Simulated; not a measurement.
Theory: DFT PBE, scalar-relativistic, plane waves, PAW. Settings: cutoff 420 eV, Γ-centred meshes spaced at most about 0.3 Å⁻¹ (2π included), Gaussian smearing. No spin polarisation.

These are static total energies at zero pressure.

Compare these two cells of Ga2O3, each relaxed at this level.

A. Space group Amm2 (No. 38), orthorhombic, a = 3.093 Å, b = 3.970 Å, c = 9.604 Å. Ga on its first site has 6 O at 1.97–2.07 Å; Ga on its second site is surrounded by 5 O at 1.85–2.02 Å; O on its first site is surrounded by 2 Ga at 1.93 Å and 2 Ga at 2.07 Å; O on its second site is surrounded by 1 Ga at 1.85 Å and 2 Ga at 1.97 Å; O on its third site has 4 Ga at 2.02–2.06 Å.

B. Space group Imm2 (No. 44), orthorhombic, a = 3.163 Å, b = 10.001 Å, c = 4.748 Å. Around Ga lie 4 O at 1.78–1.92 Å; O on a site of symmetry m is surrounded by 3 Ga at 1.89–1.92 Å; O on a site of symmetry mm2 is surrounded by 2 Ga at 1.78 Å.

Question: Which form is favoured at zero pressure, and by what margin per atom?

Answer: A is lower, by 12 meV/atom. A has space group Amm2 (No. 38), 11.8 Å³/atom and a gap of 2.10 eV on its mesh; B has space group Imm2 (No. 44), 15.0 Å³/atom and a gap of 1.62 eV. Counting O atoms around Ga (those within 1.25 times the shortest such distance or 1.15 times the sum of covalent radii; a slash parts the counts of unlike sites), A has Ga 5/6 and B has Ga 4. The denser one is the lower, and pressure would at first widen the difference. Both come from invented guesses. Shaken at random and relaxed again, A came back. Shaken at random and relaxed again, B came back. The lowest form computed isn't among them: it has space group C2/m (No. 12), 11.0 Å³/atom, is reached from a Materials Project cell and lies 63 meV/atom below the best shown. Checks on A: phonons real on a 2×2×2 q mesh, imaginary between its points (to 10i cm⁻¹, which can come from the interpolation).

Kohn–Sham gaps at this level usually fall short of measured ones. Some candidate types were left out of the draw beforehand, so a known form may be missing.
